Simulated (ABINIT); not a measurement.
Here is an ABINIT 10.8.3 (patched build) calculation.

The input run.abi:

```
# Datasets: one volume each
ndtset 7
getwfk -1
scalecart1 3*0.9795861087
scalecart2 3*0.9864848297
scalecart3 3*0.9932883884
scalecart4 3*1.0000000000
scalecart5 3*1.0066227096
scalecart6 3*1.0131594038
scalecart7 3*1.0196128224

# Pseudopotentials
pp_dirpath "./"
pseudos "Pt.GGA_PBE-JTH.xml, Al.GGA_PBE-JTH.xml"

# Structure
acell 5.8421752417 5.8421752417 5.8421752417
rprim
     1.0000000000     0.0000000000     0.0000000000
     0.0000000000     1.0000000000     0.0000000000
     0.0000000000     0.0000000000     1.0000000000
ntypat 2
znucl 78 13
natom 2
typat 1 2
xred
     0.5000000000     0.5000000000     0.5000000000
     0.0000000000     0.0000000000     0.0000000000

# Plane-wave basis
ecut 16.0
pawecutdg 32.0

# k points
kptopt 1
ngkpt 9 9 9
nshiftk 1
shiftk 0.0 0.0 0.0

# Exchange and correlation
ixc 11

# Bands and occupations
nband 11
occopt 3
tsmear 0.00183747

# SCF cycle
nstep 100
tolvrs 1.0e-9

# Output
iomode 3
prtwf 1
prtden 0
prteig 0
prtebands 0
enunit 1
```

Potentials or basis: JTH PAW PBE v2.0.

Command:

```bash
$ abinit run.abi > log 2>&1
```

Task: Estimate the equilibrium volume.

Result: 14.75 Å³/atom.

Task: What does it give for the pressure derivative of the bulk modulus?

Result: 4.8.

Energy against volume, from the lowest point:
| volume (Å³/atom) | energy (meV/atom) |
| --- | --- |
| 13.888 | 32.89 |
| 14.183 | 13.59 |
| 14.478 | 2.95 |
| 14.774 | 0.00 |
| 15.069 | 3.90 |
| 15.365 | 14.03 |
| 15.660 | 29.49 |

Caveat: pressures at fixed basis lie under the slope of the energies. The run has no spin-orbit coupling, so splittings on Pt are missing.

Cost: the PBE equation of state behind this (2 atoms in its input) needed 96 s of wall time on one thread of Arm Neoverse V1. The host was shared, so the time is rough.
